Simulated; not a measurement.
# NbBr4: input and output

input.yaml

```yaml
crystal:
  lattice:
    - [0.0, 7.144426, 0.0]
    - [4.103631, -3.572213, 4.653273]
    - [4.463095, 3.572213, -4.653273]
  atoms:
    - { symbol: Nb, position: [0.2168, 0.0, 0.0] }
    - { symbol: Nb, position: [0.7832, 0.0, 0.0] }
    - { symbol: Br, position: [0.2175, 0.2574, 0.8224] }
    - { symbol: Br, position: [0.7825, 0.7426, 0.1776] }
    - { symbol: Br, position: [0.29182, 0.74746, 0.69362] }
    - { symbol: Br, position: [0.23798, 0.25254, 0.30638] }
    - { symbol: Br, position: [0.70818, 0.25254, 0.30638] }
    - { symbol: Br, position: [0.76202, 0.74746, 0.69362] }
    - { symbol: Br, position: [0.6951, 0.2212, 0.831] }
    - { symbol: Br, position: [0.3049, 0.7788, 0.169] }
  symmetry: { tolerance: 0.0003 }
kpoints:
  mp_grid: { grid: [5, 5, 5], shift: [0, 0, 0] }
  band_path:
    path:
      - [0.0, 0.0, 0.0]
      - [0.79466437, -0.39733219, 0.39733219]
      - [0.20533563, -0.60266781, 0.60266781]
      - [0.0, -0.5, 0.5]
      - [0.0, 0.0, 0.0]
      - [0.0, -0.5, 0.0]
      - [0.48763574, -0.74381787, 0.24381787]
      - [0.51236426, -0.25618213, -0.24381787]
      - [0.0, 0.0, -0.5]
      - [0.0, 0.0, 0.0]
      - [0.5, -0.5, 0.0]
    npoints: 6
magnetization:
  spin_polarized: false
scf:
  occupations: { method: fermi_dirac }
  lower_state_search: "off"
  max_iter: 200
hamiltonian:
  pseudopotentials: { kind: paw }
  xc: pbe
basis:
  ecutwfc: 420
  fft_grid_basis: typed
output:
  forces: true
  stress: true
  eigenvalues: true
  bader: true
  populations: true
  elf: true
  write_potential: true
  volumetric_format: npy
  dos:
    e_range: [-12, 8]
    de: 0.05
    projected: { site_lists: { Br: [Br], Nb: [Nb] } }
checkpoint:
  read: saved_state
```

The saved state is an earlier solution for the same cell, perhaps on another mesh. 

Excerpt of what it printed:

```
Pseudopotentials: kind: paw
Pseudopotential: Nb, paw, valence charge 13, recommended cutoff 420 eV (normal), Nb.paw
Pseudopotential: Br, paw, valence charge 7, recommended cutoff 420 eV (normal), Br.paw
Functional definition: PBE
  exchange = pbe_x(kappa = kappa, mu = beta*pi^2/3)
  correlation = pbe_c(beta = beta)
Crystal: 10 atoms, lattice volume = 284.801 Å³
Basis set: ecut = 420 eV, 5557 PW (Γ), exchange–correlation on 96×96×100 points (8 copies of the dense FFT grid, shifted against one another)
Bands: 51, of which v1, the nominal top of the filled ones, is band 41 counted from 1 (40 counted from 0)
Symmetry: 4 space group operations
Space group: C2/m (ITA 12), of the structure as read, at distance tolerance 2.0e-3 Å
k-points: 39 of 125
Initial density: read from a saved state, or passed on in memory by an earlier SCF of this step, an earlier step, the calling program or the single point that the run made first
Functional: x = pbe(κ = 0.804, μ = 0.2195), c = pbe(β = 0.0667)
SCF iter   1: F=—  Δρ=3.59e-4  dr2=7.30e-4
SCF iter   2: F=—  Δρ=1.90e-4  dr2=9.76e-5
SCF iter   3: F=—  Δρ=9.47e-5  dr2=3.45e-5
SCF iter   4: F=—  Δρ=1.93e-5  dr2=2.25e-6
SCF iter   5: F=-31378.8095 eV  Δρ=5.10e-6  dr2=8.63e-8
Free energy (F): -31378.8095 eV
Harris-Foulkes:  -31378.8095 eV  (|F-HF|=2.35e-7)
Internal energy: -31378.7985 eV  (E = F + TS)
E sigma→0 (E₀):  -31378.8040 eV
Entropy (-TS):   -0.0110 eV (-1.097 meV/atom)
Fermi energy:    5.2662 eV
--- Per-component energies (eV) ---
  E_band       = -571.9485
  E_kinetic    = 1851.0783
  E_local      = -5102.4633  (includes V_loc(G=0)·N_el)
  E_nonlocal   = 800.5910
  E_hartree    = 1717.3519
  E_xc         = -2462.9711
  E_vxc        = -1249.1583  (∫ρ·V_xc dr)
  E_paw        = -24119.6272  (= ΣΔE_a)
  E_vpaw       = -306.7038  (= ΣTr[D̂ρ^β])
  E_aug_tail   = 0.0000  (compensation charges beyond the density's cutoff)
  E_ewald      = -4062.7581
  E_smearing   = -0.0110  (= −TS)
--- Forces (eV/Å), atoms counted from 1 ---
  atom   1  Nb     0.0000    -0.0096     0.0000
  atom   2  Nb     0.0000     0.0096     0.0000
  atom   3  Br    -0.0716     0.0000     0.0081
  atom   4  Br     0.0716     0.0000    -0.0081
  atom   5  Br    -0.3680    -0.4116     0.0673
  atom   6  Br     0.3680    -0.4116    -0.0673
  atom   7  Br     0.3680     0.4116    -0.0673
  atom   8  Br    -0.3680     0.4116     0.0673
  atom   9  Br     0.0759     0.0000     0.0192
  atom  10  Br    -0.0759     0.0000    -0.0192
--- Stress (GPa, compression-positive) ---
        3.8108       0.0000      -0.1843
        0.0000       1.8425       0.0000
       -0.1843       0.0000       2.0449
  P = ⅓ Tr σ = 2.5661 GPa (25.661 kbar)
```

Origin: a database entry at a rescaled volume.

Timing: the run behind this (10 atoms in its input) took 2.5 min (wall time) on one thread (processor not recorded). The program was a development build.
